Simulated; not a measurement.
## Cs3Sb (Fm-3m), stationary points along a deformation path

Computed with DFT PBEsol, scalar-relativistic, plane waves, PAW. Cutoff 420 eV, Γ-centred 6×6×6 k-points, Gaussian smearing of 0.05 eV. Spin–orbit coupling is left out, which matters for the heavy elements here. No spin polarisation. Energies are free energies at this smearing, counted from the undisturbed cell; pressure is positive in compression.

The undisturbed cell (as given, not relaxed at this level; it stands at -0.7 GPa, and it needn't be the usual structure):

```
Cs Sb
1.0
     0.00000    4.62278    4.62278
     4.62278    0.00000    4.62278
     4.62278    4.62278    0.00000
Cs Sb
3 1
Direct
  0.75000 0.75000 0.75000
  0.25000 0.25000 0.25000
  0.50000 0.50000 0.50000
  0.00000 0.00000 0.00000
```

At fixed volume and fractional coordinates, lengths along (0.000, 0.000, 1.000) are scaled against those across it; ρ is that ratio over its starting value. V = 49.395 Å³/atom. Δσ is the stress along the axis less the mean stress across it (compression positive).

```
    ρ  ΔE (meV/atom)  Δσ (GPa) space group
0.650          205.2      8.26       I4/mmm
0.707           96.6      4.53       I4/mmm
0.780           34.0      1.96       I4/mmm
0.850           10.7      0.81       I4/mmm
0.920            2.3      0.29       I4/mmm
0.960            0.5      0.12       I4/mmm
1.000            0.0      0.00        Fm-3m
1.100            2.6     -0.27       I4/mmm
1.200           10.5     -0.65       I4/mmm
1.300           25.5     -1.21       I4/mmm
1.414           54.2     -2.17       I4/mmm
1.500           85.6     -3.01       I4/mmm
```

**Question.** How does the stress give the slope of the energy, and where is the energy stationary?

**Answer.** Along the path d ln(length) is 2/3 d ln ρ on the axis and −1/3 d ln ρ across it, so dE/d ln ρ = −(2/3) V Δσ: the energy falls with ρ where Δσ is positive. Δσ vanishes or changes sign at ρ = 1.000 (Fm-3m), a minimum at 0.0 meV/atom. Pairs of stationary points between two samples would go unseen, and could change a minimum read from distant neighbours into a maximum. At ρ = 1.000 the cell is cubic, where symmetry alone makes the stress isotropic and the slope zero.

**Question.** Which shear constant sets the curvature at ρ = 1?

**Answer.** For a cubic crystal E/V = (2/3) C (ln ρ)² with C = C′ = (C11 − C12)/2, so Δσ = −2C ln ρ. The parabola of Δσ against ln ρ through ρ = 0.960, 1 and 1.100 gives C ≈ 1.5 GPa with the ions clamped, rough because the steps are large. It is the stress–strain coefficient at this cell's pressure of -0.7 GPa, not the zero-pressure constant.

**Question.** Integrate that slope from ρ = 1 to 1.300 by the trapezoid rule.

**Answer.** With V/N in Å³ and 1 eV/Å³ = 160.2 GPa the slopes at ρ = 1.000, 1.100, 1.200, 1.300 are 0, 56, 134, 248 meV/atom per unit of ln ρ. The steps add 2.7 + 8.3 + 15.3 = 26.2 meV/atom, against 25.5 from the energies; the trapezoid rule misses the curvature of the slope within each step.

The gap closes along the scan, which can put kinks into the curve.

Time and hardware: 12 of the runs behind this (PBEsol single point; inputs of 4 atoms) took 5.8 to 11 s of wall time each (median 9.9 s), on one thread (processor not recorded). The program was a development build.
